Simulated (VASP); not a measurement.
**InAs: single point with PBE**

InAs:

```
In As
1.0
     4.31140    0.00000    0.00000
    -2.15570    3.73378    0.00000
     0.00000    0.00000    7.08879
In As
2 2
Direct
  0.33333 0.66667 0.00059
  0.66667 0.33333 0.50059
  0.33333 0.66667 0.37491
  0.66667 0.33333 0.87491
```

Measurements of this composition are mostly on another form, of space group No. 216.

* Program: VASP 6.6.1
* Task: single point
* Functional: PBE
* Potentials or basis: VASP PAW PBE potentials, release 64 (In_d, As)
* Cutoff: 520 eV
* k mesh: 7 × 7 × 4
* Occupations: gaussian, width 0.026 eV
* Spin: no spin polarisation

```
Pressure               : 2.0 GPa
Largest force          : 0.010 eV/Å
Band gap on the k mesh : none (metal or under the smearing width)
```

Forces on the atoms (eV/Å):
```
In   0.000  0.000  0.010
In   0.000  0.000  0.010
As   0.000  0.000 -0.010
As   0.000  0.000 -0.010
```

Levels at points of the mesh, in eV from the Fermi level:
```tsv
k point	band 15	band 16	band 17	band 18	band 19	band 20	band 21	band 22
(0.00, 0.00, 0.00)	-1.01	-0.35	-0.09	0.00	0.00	0.67	3.74	3.74
(0.00, 0.00, 0.50)	-0.56	-0.56	-0.56	-0.56	1.21	1.21	4.37	4.37
```

Run time: 74 s on 1 thread of AMD EPYC 7R43 64-Core Processor (Zen 3), with other jobs on the host, peak memory 0.2 GiB.

Caveat: this crystal is a semiconductor, whose small gap the functional closes, so the metal is an error of the method.
